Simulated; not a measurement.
Sr under compression and expansion

```cif
data_structure
_symmetry_space_group_name_H-M 'Fm-3m'
_symmetry_Int_Tables_number 225
_cell_length_a 6.0672
_cell_length_b 6.0672
_cell_length_c 6.0672
_cell_angle_alpha 90.000
_cell_angle_beta 90.000
_cell_angle_gamma 90.000
_cell_volume 223.34
loop_
_atom_site_label
_atom_site_type_symbol
_atom_site_symmetry_multiplicity
_atom_site_Wyckoff_symbol
_atom_site_fract_x
_atom_site_fract_y
_atom_site_fract_z
_atom_site_occupancy
Sr1 Sr 4 a 0.00000 0.00000 0.00000 1
```

The runs use the primitive cell with vectors (0.000, 3.034, 3.034), (3.034, 0.000, 3.034), (3.034, 3.034, 0.000) Å, to which the k mesh refers.

Structure from Materials Project entry mp-76 (possibly hypothetical), not relaxed further.

All numbers are computed: DFT, r2SCAN, all-electron LAPW, scalar-relativistic; DFT, r2SCAN, PAW with the program's default frozen-core files, scalar-relativistic.

For LAPW: a Γ-centred 9×9×9 k mesh, Fermi–Dirac smearing of 0.03 eV, basis error target 0.25 meV/atom, no spin polarisation. PAW takes a cutoff of 500 eV at this cell (files made with PBE, cores remade for this functional). The runs share mesh, smearing and spin set-up. Plane-wave (PAW) pressures include the program's estimate of the Pulay term.

The cell above is scaled evenly, with fractional coordinates and shape held.

| V/V(cell) | V (Å³/atom) | P, LAPW (GPa) | P, PAW (GPa) |
| --- | --- | --- | --- |
| 0.9500 | 53.043 | 0.79 | 0.80 |
| 0.9750 | 54.439 | ? | ? |
| 1.0000 | 55.835 | 0.16 | 0.17 |
| 1.0250 | 57.231 | -0.10 | -0.10 |
| 1.0500 | 58.627 | -0.35 | -0.34 |

Q: Fill in the row V/V(cell) = 0.9750.

A: P, LAPW (GPa) = 0.46, P, PAW (GPa) = 0.46.

Q: What do Birch–Murnaghan fits to the pressures give?

A: LAPW: V0 = 56.67 Å³/atom, B0 = 11 GPa, B0′ = 3.3; PAW: V0 = 56.68 Å³/atom, B0 = 11 GPa, B0′ = 3.4.

PAW's V0 lies 0.02 % from the all-electron value and its B0 -0.4 %. Symmetry fixes shape and coordinates here, so this is the relaxed modulus.

Run times: 10 timed runs behind this took 3.6 to 9.2 s of wall time each (median 4.7 s), on one thread (processor not recorded). The program was a development build.
